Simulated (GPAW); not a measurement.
# AlPt (Pm-3m) in GPAW: a series of runs

One crystal, AlPt, is run at these levels: LDA, PBEsol; tasks: phonons.

Everything below comes from runs of GPAW 26.7.0. Logs are shortened: lines on timing, memory, paths and dates and some standing lists are left out, and cuts for length are marked. The log counts tension as positive stress, the text compression.

## 1. The crystal as given

Symmetry: Pm-3m, No. 221, cubic system. Conventional cell: a = 3.092 Å, b = 3.092 Å, c = 3.092 Å, α = 90.00°, β = 90.00°, γ = 90.00°. Around Pt (site symmetry m-3m) lie 8 Al at 2.68 Å. Al (site symmetry m-3m) has 8 Pt at 2.68 Å as nearest neighbours.

Measurements of this composition are mostly on another form, of space group No. 198.

## 2. Phonons, LDA

run.py

```python
import json
import numpy as np
from ase import Atoms
from ase.constraints import FixSymmetry
from ase.filters import FrechetCellFilter
from ase.io import read, write
from ase.optimize import BFGS
from phonopy import Phonopy
from phonopy.structure.atoms import PhonopyAtoms
from gpaw import GPAW, PW

atoms = read('AlPt.xyz')

calc = GPAW(mode=PW(600),
            xc='LDA',
            kpts={'size': (9, 9, 9), 'gamma': True},
            occupations={'name': 'fermi-dirac', 'width': 0.05},
            nbands=20,
            convergence={'density': 1e-06, 'eigenstates': 1e-09},
            maxiter=150,
            txt='gpaw.txt')
atoms.calc = calc
atoms.set_constraint(FixSymmetry(atoms))
BFGS(FrechetCellFilter(atoms), trajectory='relax.traj', logfile='-').run(fmax=0.005, steps=40)
atoms.set_constraint()
energy = atoms.get_potential_energy()
forces = atoms.get_forces()
stress = atoms.get_stress()
calc.write('gs.gpw')
write('result.traj', atoms)
print('Cell:', atoms.cell.cellpar().round(4))
print(atoms.get_scaled_positions().round(5))

def force_constants(scale):
    unit = PhonopyAtoms(symbols=atoms.get_chemical_symbols(), cell=atoms.cell[:] * scale**(1 / 3),
                        scaled_positions=atoms.get_scaled_positions())
    ph = Phonopy(unit, supercell_matrix=np.diag([1, 1, 1]), primitive_matrix=np.eye(3), symprec=1e-4)
    ph.generate_displacements(distance=0.01)
    forces = []
    for i, sc in enumerate(ph.supercells_with_displacements):
        a = Atoms(sc.symbols, cell=sc.cell, scaled_positions=sc.scaled_positions, pbc=True)
        c = GPAW(mode=PW(510),
                 xc='LDA',
                 kpts={'size': (9, 9, 9), 'gamma': True},
                 occupations={'name': 'fermi-dirac', 'width': 0.05},
                 nbands=20,
                 convergence={'density': 1e-06, 'eigenstates': 1e-09},
                 maxiter=150,
                 txt=f'disp-{scale:.3f}-{i:02d}.txt')
        a.calc = c
        f = a.get_forces()
        forces.append(f - f.mean(axis=0))
        print(f'displacement {i}: drift', f.mean(axis=0).round(5), flush=True)
    ph.forces = forces
    ph.produce_force_constants()
    ph.symmetrize_force_constants()
    return ph

qpoints = [[0.0, 0.0, 0.0]]
results = {}
for scale in [1.0]:
    ph = force_constants(scale)
    ph.run_qpoints(qpoints)
    nu = ph.qpoints.frequencies * 33.35641  # THz to cm^-1
    results[f'{scale:.3f}'] = nu.tolist()
    for qp, f in zip(qpoints, nu):
        print(scale, np.round(qp, 4), f.round(2))
json.dump(results, open('phonons.json', 'w'))
```

AlPt.xyz

```xyz
2
Lattice="3.0915460000 0.0000000000 0.0000000000 0.0000000000 3.0915460000 0.0000000000 0.0000000000 0.0000000000 3.0915460000" Properties=species:S:1:pos:R:3 pbc="T T T"
Pt     1.5457730000      1.5457730000      1.5457730000
Al     0.0000000000      0.0000000000      0.0000000000
```

Potentials or basis: the program's PAW data sets (release 1.2.1) made for this functional, pw.

On the command line:

```console
$ OMP_NUM_THREADS=1 python run.py
```

gpaw.txt:

```text
__  _  _
 | _ |_)|_||  |
 |__||  | ||/\| - 26.7.0

Input parameters:
  mode=PW(ecut=600.0),
  convergence={'density': 1e-06, 'eigenstates': 1e-09},
  kpts=MonkhorstPack(size=(9, 9, 9), gamma=True),
  maxiter=150,
  nbands=20,
  occupations=Occupations(name='fermi-dirac', width=0.05),
  xc=XC(name='LDA')

Diagonalizing LCAO Hamiltonian
Converting LCAO to pw mode
   .-------.
  /|       |
 * |       |
 | |  Pt   |
 | .-------.
 |/       /
 Al------*

Atoms  # Å, Bohr magnetons
|   | symbol |         x |         y |         z |    initial magnetic moments |
|---|--------|-----------|-----------|-----------|-----------------------------|
| 0 |     Pt |  1.545773 |  1.545773 |  1.545773 | ( 0.0000,  0.0000,  0.0000) |
| 1 |     Al | -0.000000 | -0.000000 | -0.000000 | ( 0.0000,  0.0000,  0.0000) |

Unit cell  # Å
| periodic |        x |        y |        z |  lengths |    angles |
|----------|----------|----------|----------|----------|-----------|
|      yes | 3.091546 | 0.000000 | 0.000000 | 3.091546 | 90.000000 |
|      yes | 0.000000 | 3.091546 | 0.000000 | 3.091546 | 90.000000 |
|      yes | 0.000000 | 0.000000 | 3.091546 | 3.091546 | 90.000000 |

Number of symmetries: 48
Symmetry operations  # r_c * U_cc + t_c -> r_c
|    | kind |            matrix            |
|----|------|------------------------------|
|  0 |  E   |  1, 0, 0,  0, 1, 0,  0, 0, 1 |
|  1 |  σ   |  1, 0, 0,  0, 1, 0,  0, 0,-1 |
|  2 |  σ   |  1, 0, 0,  0, 0, 1,  0, 1, 0 |
|  3 |  C4  |  1, 0, 0,  0, 0, 1,  0,-1, 0 |
|  4 |  C4  |  1, 0, 0,  0, 0,-1,  0, 1, 0 |
|  5 |  σ   |  1, 0, 0,  0, 0,-1,  0,-1, 0 |
|  6 |  σ   |  1, 0, 0,  0,-1, 0,  0, 0, 1 |
|  7 |  C2  |  1, 0, 0,  0,-1, 0,  0, 0,-1 |
|  8 |  σ   |  0, 1, 0,  1, 0, 0,  0, 0, 1 |
|  9 |  C2  |  0, 1, 0,  1, 0, 0,  0, 0,-1 |
| 10 |  C3  |  0, 1, 0,  0, 0, 1,  1, 0, 0 |
| 11 |  S6  |  0, 1, 0,  0, 0, 1, -1, 0, 0 |
| 12 |  S6  |  0, 1, 0,  0, 0,-1,  1, 0, 0 |
| 13 |  C3  |  0, 1, 0,  0, 0,-1, -1, 0, 0 |
[... 166 lines left out ...]
SCF iterations
|iter     | |      energy | eigst |  dens |
|---------|-|-------------|-------|-------|
|iter:   1| |  -14.609685 | +0.35 |       |
|iter:   2| |  -14.417220 | -2.50 | -1.07 |
|iter:   3| |  -13.927174 | -1.94 | -1.13 |
|iter:   4| |  -13.902871 | -3.38 | -1.73 |
|iter:   5| |  -13.897940 | -3.70 | -2.03 |
|iter:   6| |  -13.898086c| -4.64 | -2.74 |
|iter:   7| |  -13.898100c| -5.88 | -3.42 |
|iter:   8| |  -13.898099c| -7.80 | -4.07 |
|iter:   9| |  -13.898099c| -8.14 | -4.41 |
|iter:  10| |  -13.898098c| -9.47c| -6.00c|

Converged in 10 steps
Energy contributions relative to reference atoms: (reference = -506675.170176)

Energy contributions:
  Kinetic:          -4.547014
  Coulomb:           4.174599
  Zero:             -0.545283
  External:          0.000000
  Xc:              -12.976798
  Entropy:          -0.007203
  Spinorbit:         0.000000
  ----------------------------
  Free energy:     -13.901700
  Extrapolated:    -13.898098
[... 30 lines left out ...]
Stress tensor  # eV/Ang^3
|        x |        y |        z |
|----------|----------|----------|
| 0.058534 | 0.000000 | 0.000000 |
| 0.000000 | 0.058534 | 0.000000 |
| 0.000000 | 0.000000 | 0.058534 |

Forces  # eV/Ang
|        x |        y |       z |
|----------|----------|---------|
| -0.00000 | -0.00000 | 0.00000 |  # Pt   0
|  0.00000 |  0.00000 | 0.00000 |  # Al   1

Interpolating wave functions to new cell
   .-------.
  /|       |
 * |       |
 | |  Pt   |
 | .-------.
 |/       /
 Al------*

Atoms  # Å, Bohr magnetons
|   | symbol |         x |         y |         z |    initial magnetic moments |
|---|--------|-----------|-----------|-----------|-----------------------------|
| 0 |     Pt |  1.536254 |  1.536254 |  1.536254 | ( 0.0000,  0.0000,  0.0000) |
| 1 |     Al | -0.000000 | -0.000000 | -0.000000 | ( 0.0000,  0.0000,  0.0000) |

Unit cell  # Å
| periodic |        x |        y |        z |  lengths |    angles |
|----------|----------|----------|----------|----------|-----------|
|      yes | 3.072508 | 0.000000 | 0.000000 | 3.072508 | 90.000000 |
|      yes | 0.000000 | 3.072508 | 0.000000 | 3.072508 | 90.000000 |
|      yes | 0.000000 | 0.000000 | 3.072508 | 3.072508 | 90.000000 |

Number of symmetries: 48
Symmetry operations  # r_c * U_cc + t_c -> r_c
|    | kind |            matrix            |
|----|------|------------------------------|
|  0 |  E   |  1, 0, 0,  0, 1, 0,  0, 0, 1 |
|  1 |  σ   |  1, 0, 0,  0, 1, 0,  0, 0,-1 |
|  2 |  σ   |  1, 0, 0,  0, 0, 1,  0, 1, 0 |
|  3 |  C4  |  1, 0, 0,  0, 0, 1,  0,-1, 0 |
|  4 |  C4  |  1, 0, 0,  0, 0,-1,  0, 1, 0 |
|  5 |  σ   |  1, 0, 0,  0, 0,-1,  0,-1, 0 |
|  6 |  σ   |  1, 0, 0,  0,-1, 0,  0, 0, 1 |
|  7 |  C2  |  1, 0, 0,  0,-1, 0,  0, 0,-1 |
|  8 |  σ   |  0, 1, 0,  1, 0, 0,  0, 0, 1 |
|  9 |  C2  |  0, 1, 0,  1, 0, 0,  0, 0,-1 |
| 10 |  C3  |  0, 1, 0,  0, 0, 1,  1, 0, 0 |
| 11 |  S6  |  0, 1, 0,  0, 0, 1, -1, 0, 0 |
| 12 |  S6  |  0, 1, 0,  0, 0,-1,  1, 0, 0 |
| 13 |  C3  |  0, 1, 0,  0, 0,-1, -1, 0, 0 |
[... 216 lines left out ...]
|         15 |        28.993 |     0.000 |
|         16 |        28.993 |     0.000 |
|        ... |               |           |
|         19 |        30.013 |     0.000 |

No gap
No difference between direct/indirect transitions

Stress tensor  # eV/Ang^3
|         x |         y |        z |
|-----------|-----------|----------|
|  0.038405 | -0.000000 | 0.000000 |
| -0.000000 |  0.038405 | 0.000000 |
|  0.000000 |  0.000000 | 0.038405 |

Forces  # eV/Ang
|        x |        y |        z |
|----------|----------|----------|
| -0.00000 | -0.00000 | -0.00000 |  # Pt   0
| -0.00000 | -0.00000 |  0.00000 |  # Al   1

Interpolating wave functions to new cell

            Pt

       Al

Atoms  # Å, Bohr magnetons
|   | symbol |         x |         y |         z |    initial magnetic moments |
|---|--------|-----------|-----------|-----------|-----------------------------|
| 0 |     Pt |  1.519178 |  1.519178 |  1.519178 | ( 0.0000,  0.0000,  0.0000) |
| 1 |     Al | -0.000000 | -0.000000 | -0.000000 | ( 0.0000,  0.0000,  0.0000) |

Unit cell  # Å
| periodic |        x |        y |         z |  lengths |    angles |
|----------|----------|----------|-----------|----------|-----------|
|      yes | 3.038357 | 0.000000 | -0.000000 | 3.038357 | 90.000000 |
|      yes | 0.000000 | 3.038357 |  0.000000 | 3.038357 | 90.000000 |
|      yes | 0.000000 | 0.000000 |  3.038357 | 3.038357 | 90.000000 |

Number of symmetries: 48
Symmetry operations  # r_c * U_cc + t_c -> r_c
|    | kind |            matrix            |
|----|------|------------------------------|
|  0 |  E   |  1, 0, 0,  0, 1, 0,  0, 0, 1 |
|  1 |  σ   |  1, 0, 0,  0, 1, 0,  0, 0,-1 |
|  2 |  σ   |  1, 0, 0,  0, 0, 1,  0, 1, 0 |
|  3 |  C4  |  1, 0, 0,  0, 0, 1,  0,-1, 0 |
|  4 |  C4  |  1, 0, 0,  0, 0,-1,  0, 1, 0 |
|  5 |  σ   |  1, 0, 0,  0, 0,-1,  0,-1, 0 |
|  6 |  σ   |  1, 0, 0,  0,-1, 0,  0, 0, 1 |
|  7 |  C2  |  1, 0, 0,  0,-1, 0,  0, 0,-1 |
|  8 |  σ   |  0, 1, 0,  1, 0, 0,  0, 0, 1 |
|  9 |  C2  |  0, 1, 0,  1, 0, 0,  0, 0,-1 |
| 10 |  C3  |  0, 1, 0,  0, 0, 1,  1, 0, 0 |
| 11 |  S6  |  0, 1, 0,  0, 0, 1, -1, 0, 0 |
| 12 |  S6  |  0, 1, 0,  0, 0,-1,  1, 0, 0 |
| 13 |  C3  |  0, 1, 0,  0, 0,-1, -1, 0, 0 |
[... 216 lines left out ...]
|         15 |        29.667 |     0.000 |
|         16 |        29.667 |     0.000 |
|        ... |               |           |
|         19 |        30.875 |     0.000 |

No gap
No difference between direct/indirect transitions

Stress tensor  # eV/Ang^3
|         x |         y |         z |
|-----------|-----------|-----------|
| -0.003029 | -0.000000 |  0.000000 |
| -0.000000 | -0.003029 |  0.000000 |
|  0.000000 |  0.000000 | -0.003029 |

Forces  # eV/Ang
|        x |        y |        z |
|----------|----------|----------|
| -0.00000 | -0.00000 | -0.00000 |  # Pt   0
|  0.00000 |  0.00000 |  0.00000 |  # Al   1

Interpolating wave functions to new cell

            Pt

       Al

Atoms  # Å, Bohr magnetons
|   | symbol |         x |         y |         z |    initial magnetic moments |
|---|--------|-----------|-----------|-----------|-----------------------------|
| 0 |     Pt |  1.520382 |  1.520382 |  1.520382 | ( 0.0000,  0.0000,  0.0000) |
| 1 |     Al | -0.000000 | -0.000000 | -0.000000 | ( 0.0000,  0.0000,  0.0000) |

Unit cell  # Å
| periodic |         x |         y |        z |  lengths |    angles |
|----------|-----------|-----------|----------|----------|-----------|
|      yes |  3.040765 | -0.000000 | 0.000000 | 3.040765 | 90.000000 |
|      yes | -0.000000 |  3.040765 | 0.000000 | 3.040765 | 90.000000 |
|      yes | -0.000000 |  0.000000 | 3.040765 | 3.040765 | 90.000000 |

Number of symmetries: 48
Symmetry operations  # r_c * U_cc + t_c -> r_c
|    | kind |            matrix            |
|----|------|------------------------------|
|  0 |  E   |  1, 0, 0,  0, 1, 0,  0, 0, 1 |
|  1 |  σ   |  1, 0, 0,  0, 1, 0,  0, 0,-1 |
|  2 |  σ   |  1, 0, 0,  0, 0, 1,  0, 1, 0 |
|  3 |  C4  |  1, 0, 0,  0, 0, 1,  0,-1, 0 |
|  4 |  C4  |  1, 0, 0,  0, 0,-1,  0, 1, 0 |
|  5 |  σ   |  1, 0, 0,  0, 0,-1,  0,-1, 0 |
|  6 |  σ   |  1, 0, 0,  0,-1, 0,  0, 0, 1 |
|  7 |  C2  |  1, 0, 0,  0,-1, 0,  0, 0,-1 |
|  8 |  σ   |  0, 1, 0,  1, 0, 0,  0, 0, 1 |
|  9 |  C2  |  0, 1, 0,  1, 0, 0,  0, 0,-1 |
| 10 |  C3  |  0, 1, 0,  0, 0, 1,  1, 0, 0 |
| 11 |  S6  |  0, 1, 0,  0, 0, 1, -1, 0, 0 |
| 12 |  S6  |  0, 1, 0,  0, 0,-1,  1, 0, 0 |
| 13 |  C3  |  0, 1, 0,  0, 0,-1, -1, 0, 0 |
[... 166 lines left out ...]
SCF iterations
|iter     | |      energy | eigst |  dens |
|---------|-|-------------|-------|-------|
|iter:   1| |  -13.942324 | -3.43 |       |
|iter:   2| |  -13.942188 | -6.11 | -2.72 |
|iter:   3| |  -13.941879c| -5.12 | -2.80 |
|iter:   4| |  -13.941883c| -6.65 | -3.55 |
|iter:   5| |  -13.941891c| -6.25 | -3.77 |
|iter:   6| |  -13.941891c| -8.16 | -4.50 |
|iter:   7| |  -13.941891c| -9.19c| -4.94 |
|iter:   8| |  -13.941891c|-10.04c| -5.79 |
|iter:   9| |  -13.941891c|-10.40c| -6.24c|

Converged in 9 steps
Energy contributions relative to reference atoms: (reference = -506675.170176)

Energy contributions:
  Kinetic:           3.647929
  Coulomb:          -2.674907
  Zero:             -0.552786
  External:          0.000000
  Xc:              -14.358623
  Entropy:          -0.007010
  Spinorbit:         0.000000
  ----------------------------
  Free energy:     -13.945396
  Extrapolated:    -13.941891
[... 22 lines left out ...]
|         15 |        29.619 |     0.000 |
|         16 |        29.619 |     0.000 |
|        ... |               |           |
|         19 |        30.813 |     0.000 |

No gap
No difference between direct/indirect transitions

Stress tensor  # eV/Ang^3
|         x |         y |        z |
|-----------|-----------|----------|
|  0.000132 | -0.000000 | 0.000000 |
| -0.000000 |  0.000132 | 0.000000 |
|  0.000000 |  0.000000 | 0.000132 |

Forces  # eV/Ang
|        x |        y |        z |
|----------|----------|----------|
| -0.00000 | -0.00000 | -0.00000 |  # Pt   0
| -0.00000 | -0.00000 | -0.00000 |  # Al   1

# Writing to gs.gpw (mode='')
```

It took 65 s on 1 thread of Arm Neoverse V2, shared host; peak memory 0.25 GiB.

What came out:

```
Free energy                            : -13.9454 eV
Relaxed volume                         : 14.06 Å³/atom
Relaxed cell                           : a = 3.041 Å, b = 3.041 Å, c = 3.041 Å, α = 90.00°, β = 90.00°, γ = 90.00°
Space group after relaxing (to 0.05 Å) : Pm-3m (No. 221)
Pressure after relaxing                : 0.0 GPa
Band gap on the k mesh                 : none (metal or under the smearing width)
Highest phonon frequency at Γ          : 225 cm⁻¹
```

Final structure:
```cif
data_structure
_symmetry_space_group_name_H-M 'P 1'
_symmetry_Int_Tables_number 1
_cell_length_a 3.0408
_cell_length_b 3.0408
_cell_length_c 3.0408
_cell_angle_alpha 90.000
_cell_angle_beta 90.000
_cell_angle_gamma 90.000
_cell_volume 28.12
loop_
_atom_site_label
_atom_site_type_symbol
_atom_site_fract_x
_atom_site_fract_y
_atom_site_fract_z
_atom_site_occupancy
Pt1 Pt 0.50000 0.50000 0.50000 1
Al1 Al 0.00000 0.00000 0.00000 1
```

Levels at points of the mesh, in eV from the Fermi level:
| k point | band 6 | band 7 | band 8 | band 9 | band 10 | band 11 | band 12 | band 13 |
| --- | --- | --- | --- | --- | --- | --- | --- | --- |
| (0.00, 0.00, 0.00) | -5.92 | -2.73 | -2.73 | -2.73 | 3.96 | 3.96 | 3.96 | 9.28 |

Phonon frequencies in cm⁻¹ (negative: imaginary):
```csv
q point,frequencies
"(0.000, 0.000, 0.000)",0 0 0 225 225 225
```

Caveat: the cutoff is short for stress and forces, so pressures can be off by a GPa or more. Spin-orbit coupling is left out, which matters for the levels of Pt.

[end of part 1 of 2]
